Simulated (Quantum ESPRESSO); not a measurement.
# CuO (Tenorite) (C2/c) in Quantum ESPRESSO: convergence with wavefunction cutoff

Aim: find how far wavefunction cutoff must go before the results for CuO (Tenorite) settle, at LDA. This setting moves, with any that are tied to it; all else stays.

All numbers are computed with Quantum ESPRESSO 7.5; they aren't measurements. Logs are shortened: lines on timing, memory, paths and dates and some standing lists are left out, and cuts for length are marked.

**1. The structure**

The structure is monoclinic, space group C2/c (No. 15). Conventional cell: a = 4.684 Å, b = 3.423 Å, c = 5.129 Å, α = 90.00°, β = 99.54°, γ = 90.00°. Cu (site symmetry -1) is surrounded by 4 O at 1.95 to 1.96 Å. Around O (site symmetry 2) lie 4 Cu at 1.95 to 1.96 Å.

**2. With wavefunction cutoff 18 Ry**

Contents of pw.in:

```
&CONTROL
  calculation = 'scf'
  prefix = 'pwscf'
  outdir = './tmp'
  pseudo_dir = './pseudo'
  tprnfor = .true.
  tstress = .true.
  disk_io = 'nowf'
/
&SYSTEM
  ibrav = 0
  nat = 4
  ntyp = 2
  ecutwfc = 18
  ecutrho = 360
  nbnd = 34
  occupations = 'smearing'
  smearing = 'mp'
  degauss = 0.00999582
/
&ELECTRONS
  conv_thr = 8d-10
  electron_maxstep = 120
  mixing_beta = 0.5
/
ATOMIC_SPECIES
Cu    63.5460 cu_lda_v1.2.uspp.F.UPF
O     15.9990 o_lda_v1.2.uspp.F.UPF
CELL_PARAMETERS angstrom
   2.3418500000   -1.7113000000    0.0000000000
   2.3418500000    1.7113000000    0.0000000000
  -0.8500274268    0.0000000000    5.0578693947
ATOMIC_POSITIONS crystal
Cu     0.5000000000    0.0000000000    0.5000000000
Cu     0.0000000000    0.5000000000    0.0000000000
O      0.4184000000    0.5816000000    0.7500000000
O      0.5816000000    0.4184000000    0.2500000000
K_POINTS automatic
8 8 4 0 0 0
```

Potentials or basis: GBRV 1.5 LDA.

The run is started by

```sh
OMP_NUM_THREADS=1 pw.x -in pw.in > pw.out
```

Run time: 17 s. Hardware: 1 thread of Intel Xeon Platinum 8375C at 2.90GHz (Ice Lake), shared host; peak memory 0.16 GiB.

What came out:

```
Free energy            : -11662.5033 eV
Pressure               : -3288.1 GPa
Largest force          : 1.170 eV/Å
Band gap on the k mesh : none (metal or under the smearing width)
```

**3. With wavefunction cutoff 22 Ry**

Changes to pw.in since step 2:

```diff
@@ -13,3 +13,3 @@
   ntyp = 2
-  ecutwfc = 18
+  ecutwfc = 22
   ecutrho = 360
```

Potentials or basis: GBRV 1.5 LDA.

The run is started by

```sh
OMP_NUM_THREADS=1 pw.x -in pw.in > pw.out
```

Wall time 23 s (1 thread of Intel Xeon Platinum 8375C at 2.90GHz (Ice Lake), shared host); peak memory 0.16 GiB.

Results:

```
Free energy            : -11809.4013 eV
Pressure               : -1008.9 GPa
Largest force          : 0.364 eV/Å
Band gap on the k mesh : none (metal or under the smearing width)
```

**4. With wavefunction cutoff 27 Ry**

Changes to pw.in since step 3:

```diff
@@ -13,3 +13,3 @@
   ntyp = 2
-  ecutwfc = 22
+  ecutwfc = 27
   ecutrho = 360
```

The run is started by

```sh
OMP_NUM_THREADS=1 pw.x -in pw.in > pw.out
```

It took 26 s on 1 thread of Intel Xeon Platinum 8375C at 2.90GHz (Ice Lake), shared host; peak memory 0.17 GiB.

What came out:

- Free energy: -11850.3157 eV
- Pressure: -218.2 GPa
- Largest force: 0.318 eV/Å
- Band gap on the k mesh: none (metal or under the smearing width)

**5. With wavefunction cutoff 31 Ry**

Changes to pw.in since step 4:

```diff
@@ -13,3 +13,3 @@
   ntyp = 2
-  ecutwfc = 27
+  ecutwfc = 31
   ecutrho = 360
```

The run is started by

```sh
OMP_NUM_THREADS=1 pw.x -in pw.in > pw.out
```

It took 29 s on 1 thread of Intel Xeon Platinum 8375C at 2.90GHz (Ice Lake), shared host; peak memory 0.18 GiB.

Results:

| Quantity | Value |
| --- | --- |
| Free energy | -11856.5640 eV |
| Pressure | -59.4 GPa |
| Largest force | 0.423 eV/Å |
| Band gap on the k mesh | none (metal or under the smearing width) |

**6. With wavefunction cutoff 36 Ry**

Changes to pw.in since step 5:

```diff
@@ -13,3 +13,3 @@
   ntyp = 2
-  ecutwfc = 31
+  ecutwfc = 36
   ecutrho = 360
```

Potentials or basis: GBRV 1.5 LDA.

The run is started by

```sh
OMP_NUM_THREADS=1 pw.x -in pw.in > pw.out
```

Wall time 39 s (1 thread of Intel Xeon Platinum 8375C at 2.90GHz (Ice Lake), shared host); peak memory 0.18 GiB.

The run converged. Its results:

- Free energy: -11857.8380 eV
- Pressure: -13.5 GPa
- Largest force: 0.455 eV/Å
- Band gap on the k mesh: none (metal or under the smearing width)

**7. With wavefunction cutoff 40 Ry**

Changes to pw.in since step 6:

```diff
@@ -13,3 +13,3 @@
   ntyp = 2
-  ecutwfc = 36
+  ecutwfc = 40
   ecutrho = 360
```

The run is started by

```sh
OMP_NUM_THREADS=1 pw.x -in pw.in > pw.out
```

Wall time 43 s (1 thread of Intel Xeon Platinum 8375C at 2.90GHz (Ice Lake), shared host); peak memory 0.19 GiB.

The run converged. Its results:

* Free energy: -11857.9175 eV
* Pressure: -8.5 GPa
* Largest force: 0.457 eV/Å
* Band gap on the k mesh: none (metal or under the smearing width)

**8. With wavefunction cutoff 45 Ry**

Changes to pw.in since step 7:

```diff
@@ -13,3 +13,3 @@
   ntyp = 2
-  ecutwfc = 40
+  ecutwfc = 45
   ecutrho = 360
```

The run is started by

```sh
OMP_NUM_THREADS=1 pw.x -in pw.in > pw.out
```

Wall time 54 s (1 thread of Intel Xeon Platinum 8375C at 2.90GHz (Ice Lake), shared host); peak memory 0.2 GiB.

It converged, with:

- Free energy: -11857.9365 eV
- Pressure: -9.1 GPa
- Largest force: 0.458 eV/Å
- Band gap on the k mesh: none (metal or under the smearing width)

**9. With wavefunction cutoff 54 Ry**

Changes to pw.in since step 8:

```diff
@@ -13,4 +13,4 @@
   ntyp = 2
-  ecutwfc = 45
-  ecutrho = 360
+  ecutwfc = 54
+  ecutrho = 432
   nbnd = 34
```

Potentials or basis: GBRV 1.5 LDA.

The run is started by

```sh
OMP_NUM_THREADS=1 pw.x -in pw.in > pw.out
```

Wall time 57 s (1 thread of Intel Xeon Platinum 8375C at 2.90GHz (Ice Lake), shared host); peak memory 0.26 GiB.

It converged, with:

| Quantity | Value |
| --- | --- |
| Free energy | -11858.0051 eV |
| Pressure | -9.0 GPa |
| Largest force | 0.457 eV/Å |
| Band gap on the k mesh | none (metal or under the smearing width) |

**10. With wavefunction cutoff 68 Ry**

Changes to pw.in since step 9:

```diff
@@ -13,4 +13,4 @@
   ntyp = 2
-  ecutwfc = 54
-  ecutrho = 432
+  ecutwfc = 68
+  ecutrho = 544
   nbnd = 34
```

Potentials or basis: GBRV 1.5 LDA.

The run is started by

```sh
OMP_NUM_THREADS=1 pw.x -in pw.in > pw.out
```

pw.out:

```text
This program is part of the open-source Quantum ESPRESSO suite
     for quantum simulation of materials; please cite
[... 9 lines left out ...]
     --------------------
     sticks:   dense  smooth     PW     G-vecs:    dense   smooth      PW
     Sum        1241     615    185                58639    20707    3533

     Using Slab Decomposition

     bravais-lattice index     =            0
     lattice parameter (alat)  =       5.4811  a.u.
     unit-cell volume          =     273.5769 (a.u.)^3
     number of atoms/cell      =            4
     number of atomic types    =            2
     number of electrons       =        50.00
     number of Kohn-Sham states=           34
     kinetic-energy cutoff     =      68.0000  Ry
     charge density cutoff     =     544.0000  Ry
     scf convergence threshold =      8.0E-10
     mixing beta               =       0.5000
     number of iterations used =            8  plain     mixing
     Exchange-correlation= SLA  PZ   NOGX NOGC
                           (   1   1   0   0   0   0   0)

     celldm(1)=   5.481121  celldm(2)=   0.000000  celldm(3)=   0.000000
     celldm(4)=   0.000000  celldm(5)=   0.000000  celldm(6)=   0.000000

     crystal axes: (cart. coord. in units of alat)
               a(1) = (   0.807400  -0.590005   0.000000 )
               a(2) = (   0.807400   0.590005   0.000000 )
               a(3) = (  -0.293064   0.000000   1.743802 )

     reciprocal axes: (cart. coord. in units 2 pi/alat)
               b(1) = (  0.619272 -0.847451  0.104075 )
               b(2) = (  0.619272  0.847451  0.104075 )
               b(3) = ( -0.000000  0.000000  0.573460 )

     PseudoPot. # 1 for Cu read from file:
     cu_lda_v1.2.uspp.F.UPF
     Pseudo is Ultrasoft + core correction, Zval = 19.0
     Generated by new atomic code, or converted to UPF format
     Using radial grid of  867 points,  6 beta functions with:
                l(1) =   0
                l(2) =   0
                l(3) =   1
                l(4) =   1
                l(5) =   2
                l(6) =   2
     Q(r) pseudized with  8 coefficients,  rinner =    1.150   1.150   1.150
                                                       1.150   1.150

     PseudoPot. # 2 for O  read from file:
     o_lda_v1.2.uspp.F.UPF
     Pseudo is Ultrasoft + core correction, Zval =  6.0
     Generated by new atomic code, or converted to UPF format
     Using radial grid of  737 points,  5 beta functions with:
                l(1) =   0
                l(2) =   0
                l(3) =   1
                l(4) =   1
                l(5) =   2
     Q(r) pseudized with  8 coefficients,  rinner =    0.900   0.900   0.900
                                                       0.900   0.900

     atomic species   valence    mass     pseudopotential
     Cu               19.00    63.54600     Cu( 1.00)
     O                 6.00    15.99900     O ( 1.00)

      4 Sym. Ops., with inversion, found ( 2 have fractional translation)

   Cartesian axes

     site n.     atom                  positions (alat units)
         1        Cu     tau(   1) = (   0.2571678  -0.2950025   0.8719008  )
         2        Cu     tau(   2) = (   0.4036998   0.2950025   0.0000000  )
         3        O      tau(   3) = (   0.5876017   0.0962888   1.3078513  )
         4        O      tau(   4) = (   0.7341337  -0.0962888   0.4359504  )

     number of k points=    78  Methfessel-Paxton smearing, width (Ry)=  0.0100
                       cart. coord. in units 2pi/alat
        k(    1) = (   0.0000000   0.0000000   0.0000000), wk =   0.0078125
        k(    2) = (   0.0000000   0.0000000   0.1433649), wk =   0.0156250
        k(    3) = (   0.0000000   0.0000000  -0.2867299), wk =   0.0078125
        k(    4) = (   0.0774090   0.1059313   0.0130094), wk =   0.0312500
        k(    5) = (   0.0774090   0.1059313   0.1563743), wk =   0.0312500
        k(    6) = (   0.0774090   0.1059313  -0.2737205), wk =   0.0312500
[... 70 lines left out ...]
        k(   77) = (  -0.6192720   0.0000000   0.0392898), wk =   0.0156250
        k(   78) = (  -0.6192720   0.0000000  -0.3908049), wk =   0.0078125

     Dense  grid:    58639 G-vectors     FFT dimensions: (  45,  45,  72)

     Smooth grid:    20707 G-vectors     FFT dimensions: (  30,  30,  54)

     Check: negative core charge=   -0.000003

     Initial potential from superposition of free atoms

     starting charge      48.0000, renormalised to      50.0000
     Starting wfcs are   34 randomized atomic wfcs

     Self-consistent Calculation

     iteration #  1     ecut=    68.00 Ry     beta= 0.50
     Davidson diagonalization with overlap
     ethr =  1.00E-02,  avg # of iterations =  4.2

     total energy              =    -869.03342342 Ry
     estimated scf accuracy    <       4.73466411 Ry

     iteration #  2     ecut=    68.00 Ry     beta= 0.50
     Davidson diagonalization with overlap
     ethr =  9.47E-03,  avg # of iterations =  3.0
[... 71 lines left out ...]
     total energy              =    -871.54884844 Ry
     estimated scf accuracy    <          8.7E-10 Ry

     iteration # 13     ecut=    68.00 Ry     beta= 0.50
     Davidson diagonalization with overlap
     ethr =  1.75E-12,  avg # of iterations =  1.6

     End of self-consistent calculation

          k = 0.0000 0.0000 0.0000 (  2597 PWs)   bands (ev):

  -100.3149-100.3141 -58.2988 -58.2985 -58.2672 -58.2584 -57.8972 -57.8967
    -8.2768  -6.8666   3.1078   5.7745   6.1796   8.0362   8.2584   8.2648
     8.2808   8.3869   8.6891   8.7435   8.9793   9.1545   9.2139   9.7245
    11.6370  12.3743  13.0890  17.2949  19.4184  24.5100  26.9428  27.5622
    28.0121  28.1585

          k = 0.0000 0.0000 0.1434 (  2577 PWs)   bands (ev):
[... 585 lines left out ...]
  -100.3132-100.3132 -58.3100 -58.3100 -58.2625 -58.2625 -57.9047 -57.9047
    -6.8032  -6.8032   4.9827   4.9827   5.3809   5.3809   6.3092   6.3092
     8.8183   8.8183   9.0717   9.0717   9.5837   9.5837   9.9032   9.9032
    11.1409  11.1409  17.0425  17.0425  20.2858  20.2858  23.5391  23.5391
    25.9958  25.9958

          k =-0.6193 0.0000-0.1041 (  2594 PWs)   bands (ev):

  -100.3132-100.3129 -58.3140 -58.3096 -58.2656 -58.2593 -57.9071 -57.9041
    -6.9135  -6.5441   3.8508   5.2298   5.3851   5.9159   6.6468   7.4858
     8.1685   8.7303   9.0985   9.1218   9.2373   9.2425   9.7663  10.1729
    10.7446  12.5006  14.5716  18.2838  19.7111  21.2399  22.7190  23.6785
    25.1377  26.2201

          k =-0.6193 0.0000 0.0393 (  2609 PWs)   bands (ev):

  -100.3132-100.3129 -58.3133 -58.3103 -58.2647 -58.2603 -57.9066 -57.9045
    -6.8627  -6.6017   4.0992   5.1503   5.5963   5.8552   6.2453   6.9711
     8.3251   9.0120   9.0902   9.1487   9.2987   9.4483   9.9997  10.1080
    10.6633  11.9674  15.1615  17.8913  19.4602  20.9663  23.4783  23.8596
    26.0185  26.6874

          k =-0.6193 0.0000-0.3908 (  2612 PWs)   bands (ev):

  -100.3130-100.3130 -58.3118 -58.3118 -58.2625 -58.2625 -57.9056 -57.9056
    -6.7356  -6.7356   4.7272   4.7272   5.7137   5.7137   6.3102   6.3102
     8.6537   8.6537   9.1293   9.1293   9.7249   9.7249  10.0848  10.0848
    11.0133  11.0133  16.4465  16.4465  20.2193  20.2193  24.1334  24.1334
    27.1265  27.1265

     the Fermi energy is    11.4353 ev

!    total energy              =    -871.54884844 Ry
     estimated scf accuracy    <          1.9E-10 Ry
     smearing contrib. (-TS)   =      -0.00007280 Ry
     internal energy E=F+TS    =    -871.54877564 Ry

     The total energy is F=E-TS. E is the sum of the following terms:
     one-electron contribution =    -620.13358564 Ry
     hartree contribution      =     336.40169146 Ry
     xc contribution           =     -90.64794845 Ry
     ewald contribution        =    -497.16893300 Ry

     convergence has been achieved in  13 iterations

     Forces acting on atoms (cartesian axes, Ry/au):

     atom    1 type  1   force =     0.00000000    0.00000000    0.00000000
     atom    2 type  1   force =     0.00000000    0.00000000    0.00000000
     atom    3 type  2   force =    -0.00000000   -0.01780019   -0.00000000
     atom    4 type  2   force =     0.00000000    0.01780019    0.00000000

     Total force =     0.025173     Total SCF correction =     0.000002

     Computing stress (Cartesian axis) and pressure

          total   stress  (Ry/bohr**3)                   (kbar)     P=      -85.73
  -0.00064114  -0.00000000   0.00000458          -94.32       -0.00        0.67
  -0.00000000  -0.00034232   0.00000000           -0.00      -50.36        0.00
   0.00000458   0.00000000  -0.00076492            0.67        0.00     -112.52

=------------------------------------------------------------------------------=
   JOB DONE.
=------------------------------------------------------------------------------=
```

Run time: 89 s. Hardware: 1 thread of Intel Xeon Platinum 8375C at 2.90GHz (Ice Lake), shared host; peak memory 0.35 GiB.

Results:

| Quantity | Value |
| --- | --- |
| Free energy | -11858.0262 eV |
| Pressure | -8.6 GPa |
| Largest force | 0.458 eV/Å |
| Band gap on the k mesh | none (metal or under the smearing width) |

**11. The series at a glance**

| wavefunction cutoff | energy less the tightest run, at zero smearing (meV/atom) | pressure (GPa) | largest force (eV/Å) | SCF cycles | CPU time (s) | peak memory (GiB) |
| --- | --- | --- | --- | --- | --- | --- |
| 18 Ry | 48880.81 | -3288.08 | 1.170 | 13 | 17 | 0.16 |
| 22 Ry | 12156.18 | -1008.92 | 0.364 | 12 | 23 | 0.16 |
| 27 Ry | 1927.62 | -218.19 | 0.318 | 13 | 26 | 0.17 |
| 31 Ry | 365.55 | -59.35 | 0.423 | 14 | 29 | 0.18 |
| 36 Ry | 47.05 | -13.50 | 0.455 | 12 | 39 | 0.18 |
| 40 Ry | 27.16 | -8.50 | 0.457 | 12 | 43 | 0.19 |
| 45 Ry | 22.43 | -9.10 | 0.458 | 13 | 54 | 0.2 |
| 54 Ry | 5.28 | -9.01 | 0.457 | 13 | 57 | 0.26 |
| 68 Ry | 0.00 | -8.57 | 0.458 | 13 | 89 | 0.35 |

Against the tightest run, the largest force stays within 0.005 eV/Å from 36 Ry on. Not settled before the last step: the energy (to 1 meV/atom), the pressure (to 0.1 GPa). The tightest run that finished is the yardstick and may itself not be fully converged.

Caveats: the run has no spin polarisation; semilocal functionals often make such compounds metallic where correlation or magnetic order opens a gap, which also shifts bond lengths.
